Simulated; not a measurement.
Ti3In:

```
In Ti
1.0
     0.00000    3.32106    3.32106
     3.32106    0.00000    3.32106
     3.32106    3.32106    0.00000
In Ti
1 3
Direct
  0.50000 0.50000 0.50000
  0.25000 0.25000 0.25000
  0.00000 0.00000 0.00000
  0.75000 0.75000 0.75000
```

The cell comes from a database or a generator and needn't be the stable form of this composition.

Base run:

| Item | Value |
| --- | --- |
| Program | unnamed code |
| Functional | PBEsol |
| Potentials or basis | all-electron LAPW, scalar-relativistic |
| Cutoff | 213 eV (chosen from the basis error) |
| Basis error allowed | 0.002 eV/atom |
| k mesh | 7 × 7 × 7 |
| Occupations | fermi-dirac, width 0.05 eV |
| Spin | no spin polarisation |

Its results: pressure -5.3 GPa.

Task: The run is repeated on the same cell with these changes: functional from PBEsol to r2SCAN. What comes out?

Result: Pressure -2.2 GPa.

Wall-clock times with 4 atoms in the input: PBEsol band structure, 23 s; r2SCAN band structure, 27 s. They ran on 2 threads of Arm Neoverse N1. This isn't a like-for-like benchmark. The hosts were shared, so the times are rough. The program was a development build.
